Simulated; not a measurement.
Input, command and steps of a relaxation.

```yaml
crystal:
  lattice:
    - [-2.6885, 2.6885, 5.16]
    - [2.6885, -2.6885, 5.16]
    - [2.6885, 2.6885, -5.16]
  atoms:
    - { symbol: Ca, position: [0.25, 0.25, 0.0] }
    - { symbol: Ca, position: [0.75, 0.75, 0.0] }
    - { symbol: Cu, position: [0.5, 0.0, 0.5], spin: 0.78 }
    - { symbol: Cu, position: [0.0, 0.5, 0.5], spin: 0.78 }
    - { symbol: F, position: [0.8038, 0.3038, 0.8514] }
    - { symbol: F, position: [0.3038, 0.4524, 0.5] }
    - { symbol: F, position: [0.4524, 0.9524, 0.1486] }
    - { symbol: F, position: [0.9524, 0.8038, 0.5] }
    - { symbol: F, position: [0.6962, 0.5476, 0.5] }
    - { symbol: F, position: [0.1962, 0.6962, 0.1486] }
    - { symbol: F, position: [0.0476, 0.1962, 0.5] }
    - { symbol: F, position: [0.5476, 0.0476, 0.8514] }
basis:
  ecutwfc: 420
kpoints:
  mp_grid: { grid: [4, 4, 4] }
hamiltonian:
  xc: pbe
scf:
  occupations: { method: gaussian, width: 0.1 }
  lower_state_search: "off"
output:
  forces: true
  stress: true
  eigenvalues: true
  populations: true
magnetization:
  spin_polarized: true
relax:
  adjacent_minimum: "off"
  f_tol: 0.04
  max_steps: 70
  cell: { stress_tol: 0.4 }
```

```bash
dft run input.yaml --threads 1 --pin off --max-ram 2560MiB --backend cpu --events-out ev --progress --plain --runs-dir out
```

All numbers below come from DFT PBE, scalar-relativistic, plane waves, PAW.

Of 7 frames 7 are shown, positions in Å and forces in eV/Å; the SCF threshold varies from step to step. Steps run on the plane waves of an earlier cell, with a Pulay correction in the pressure. The basis is chosen afresh for the last frame, the zero of the energies, and at times for earlier ones too; energy and pressure can step there, also at an unchanged geometry. Here that happened at step 5 (-3 meV/atom, 0.5 GPa); frames between the last choice of the basis and such a step carry an error that grows, as the cell changes, to that size.

```xyz
12
Lattice="-2.6885 2.6885 5.1600 2.6885 -2.6885 5.1600 2.6885 2.6885 -5.1600" Properties=species:S:1:pos:R:3:forces:R:3 pbc="T T T" step=1 free_energy_over_end_meV_per_atom=12.28 pressure_GPa=5.50
Ca    0.0000    0.0000    2.5800    0.0000    0.0000    0.0000
Ca    0.0000    0.0000    7.7400    0.0000    0.0000    0.0000
Cu    0.0000    2.6885    0.0000    0.0000    0.0000    0.0000
Cu    2.6885    0.0000    0.0000    0.0000    0.0000    0.0000
F     0.9447    3.6332    1.3220    0.2166    0.2166    0.2367
F     1.7438    0.9447    1.3220   -0.2166    0.2166    0.2367
F     1.7438   -0.9447    6.4820   -0.2166   -0.2166    0.2367
F     0.9447    1.7438    6.4820    0.2166   -0.2166    0.2367
F     0.9447    1.7438    3.8380    0.2166   -0.2166   -0.2367
F     1.7438   -0.9447    3.8380   -0.2166   -0.2166   -0.2367
F     1.7438    0.9447   -1.3220   -0.2166    0.2166   -0.2367
F     0.9447    3.6332   -1.3220    0.2166    0.2166   -0.2367
12
Lattice="-2.7383 2.7383 5.1649 2.7383 -2.7383 5.1649 2.7383 2.7383 -5.1649" Properties=species:S:1:pos:R:3:forces:R:3 pbc="T T T" step=2 free_energy_over_end_meV_per_atom=5.09 pressure_GPa=1.60
Ca    0.0000    0.0000    2.5825    0.0000    0.0000    0.0000
Ca    0.0000    0.0000    7.7474    0.0000    0.0000    0.0000
Cu    0.0000    2.7383    0.0000    0.0000    0.0000    0.0000
Cu    2.7383    0.0000    0.0000    0.0000    0.0000    0.0000
F     0.9570    3.6952    1.3277    0.1454    0.1454    0.1659
F     1.7813    0.9570    1.3277   -0.1454    0.1454    0.1659
F     1.7813   -0.9570    6.4926   -0.1454   -0.1454    0.1659
F     0.9570    1.7813    6.4926    0.1454   -0.1454    0.1659
F     0.9570    1.7813    3.8372    0.1454   -0.1454   -0.1659
F     1.7813   -0.9570    3.8372   -0.1454   -0.1454   -0.1659
F     1.7813    0.9570   -1.3277   -0.1454    0.1454   -0.1659
F     0.9570    3.6952   -1.3277    0.1454    0.1454   -0.1659
12
Lattice="-2.7408 2.7408 5.2040 2.7408 -2.7408 5.2040 2.7408 2.7408 -5.2040" Properties=species:S:1:pos:R:3:forces:R:3 pbc="T T T" step=3 free_energy_over_end_meV_per_atom=3.64 pressure_GPa=0.19
Ca    0.0000    0.0000    2.6020    0.0000    0.0000    0.0000
Ca    0.0000    0.0000    7.8060    0.0000    0.0000    0.0000
Cu    0.0000    2.7408    0.0000    0.0000    0.0000    0.0000
Cu    2.7408    0.0000    0.0000    0.0000    0.0000    0.0000
F     0.9661    3.7070    1.3363    0.0529    0.0529    0.0672
F     1.7747    0.9661    1.3363   -0.0529    0.0529    0.0672
F     1.7747   -0.9661    6.5404   -0.0529   -0.0529    0.0672
F     0.9661    1.7747    6.5404    0.0529   -0.0529    0.0672
F     0.9661    1.7747    3.8677    0.0529   -0.0529   -0.0672
F     1.7747   -0.9661    3.8677   -0.0529   -0.0529   -0.0672
F     1.7747    0.9661   -1.3363   -0.0529    0.0529   -0.0672
F     0.9661    3.7070   -1.3363    0.0529    0.0529   -0.0672
12
Lattice="-2.7389 2.7389 5.2035 2.7389 -2.7389 5.2035 2.7389 2.7389 -5.2035" Properties=species:S:1:pos:R:3:forces:R:3 pbc="T T T" step=4 free_energy_over_end_meV_per_atom=3.32 pressure_GPa=0.02
Ca    0.0000    0.0000    2.6018    0.0000    0.0000    0.0000
Ca    0.0000    0.0000    7.8053    0.0000    0.0000    0.0000
Cu    0.0000    2.7389    0.0000    0.0000    0.0000    0.0000
Cu    2.7389    0.0000    0.0000    0.0000    0.0000    0.0000
F     0.9713    3.7102    1.3398   -0.0019   -0.0019   -0.0180
F     1.7675    0.9713    1.3398    0.0019   -0.0019   -0.0180
F     1.7675   -0.9713    6.5433    0.0019    0.0019   -0.0180
F     0.9713    1.7675    6.5433   -0.0019    0.0019   -0.0180
F     0.9713    1.7675    3.8638   -0.0019    0.0019    0.0180
F     1.7675   -0.9713    3.8638    0.0019    0.0019    0.0180
F     1.7675    0.9713   -1.3398    0.0019   -0.0019    0.0180
F     0.9713    3.7102   -1.3398   -0.0019   -0.0019    0.0180
12
Lattice="-2.7389 2.7389 5.2035 2.7389 -2.7389 5.2035 2.7389 2.7389 -5.2035" Properties=species:S:1:pos:R:3:forces:R:3 pbc="T T T" step=5 free_energy_over_end_meV_per_atom=0.13 pressure_GPa=0.50
Ca    0.0000    0.0000    2.6018    0.0000    0.0000    0.0000
Ca    0.0000    0.0000    7.8053    0.0000    0.0000    0.0000
Cu    0.0000    2.7389    0.0000    0.0000    0.0000    0.0000
Cu    2.7389    0.0000    0.0000    0.0000    0.0000    0.0000
F     0.9713    3.7102    1.3398   -0.0013   -0.0013   -0.0171
F     1.7675    0.9713    1.3398    0.0013   -0.0013   -0.0171
F     1.7675   -0.9713    6.5433    0.0013    0.0013   -0.0171
F     0.9713    1.7675    6.5433   -0.0013    0.0013   -0.0171
F     0.9713    1.7675    3.8638   -0.0013    0.0013    0.0171
F     1.7675   -0.9713    3.8638    0.0013    0.0013    0.0171
F     1.7675    0.9713   -1.3398    0.0013   -0.0013    0.0171
F     0.9713    3.7102   -1.3398   -0.0013   -0.0013    0.0171
12
Lattice="-2.7454 2.7454 5.2078 2.7454 -2.7454 5.2078 2.7454 2.7454 -5.2078" Properties=species:S:1:pos:R:3:forces:R:3 pbc="T T T" step=6 free_energy_over_end_meV_per_atom=0.27 pressure_GPa=0.08
Ca    0.0000    0.0000    2.6039    0.0000    0.0000    0.0000
Ca    0.0000    0.0000    7.8117    0.0000    0.0000    0.0000
Cu    0.0000    2.7454    0.0000    0.0000    0.0000    0.0000
Cu    2.7454    0.0000    0.0000    0.0000    0.0000    0.0000
F     0.9726    3.7180    1.3392   -0.0002   -0.0002    0.0016
F     1.7728    0.9726    1.3392    0.0002   -0.0002    0.0016
F     1.7728   -0.9726    6.5470    0.0002    0.0002    0.0016
F     0.9726    1.7728    6.5470   -0.0002    0.0002    0.0016
F     0.9726    1.7728    3.8686   -0.0002    0.0002   -0.0016
F     1.7728   -0.9726    3.8686    0.0002    0.0002   -0.0016
F     1.7728    0.9726   -1.3392    0.0002   -0.0002   -0.0016
F     0.9726    3.7180   -1.3392   -0.0002   -0.0002   -0.0016
12
Lattice="-2.7454 2.7454 5.2078 2.7454 -2.7454 5.2078 2.7454 2.7454 -5.2078" Properties=species:S:1:pos:R:3:forces:R:3 pbc="T T T" step=7 free_energy_over_end_meV_per_atom=0.00 pressure_GPa=0.10
Ca    0.0000    0.0000    2.6039    0.0000    0.0000    0.0000
Ca    0.0000    0.0000    7.8117    0.0000    0.0000    0.0000
Cu    0.0000    2.7454    0.0000    0.0000    0.0000    0.0000
Cu    2.7454    0.0000    0.0000    0.0000    0.0000    0.0000
F     0.9726    3.7180    1.3392   -0.0001   -0.0001    0.0018
F     1.7728    0.9726    1.3392    0.0001   -0.0001    0.0018
F     1.7728   -0.9726    6.5470    0.0001    0.0001    0.0018
F     0.9726    1.7728    6.5470   -0.0001    0.0001    0.0018
F     0.9726    1.7728    3.8686   -0.0001    0.0001   -0.0018
F     1.7728   -0.9726    3.8686    0.0001    0.0001   -0.0018
F     1.7728    0.9726   -1.3392    0.0001   -0.0001   -0.0018
F     0.9726    3.7180   -1.3392   -0.0001   -0.0001   -0.0018
```

It took 2.3 min on 1 thread of Arm Neoverse V1, on a shared host, peak memory 0.6 GiB.

The k mesh is coarse.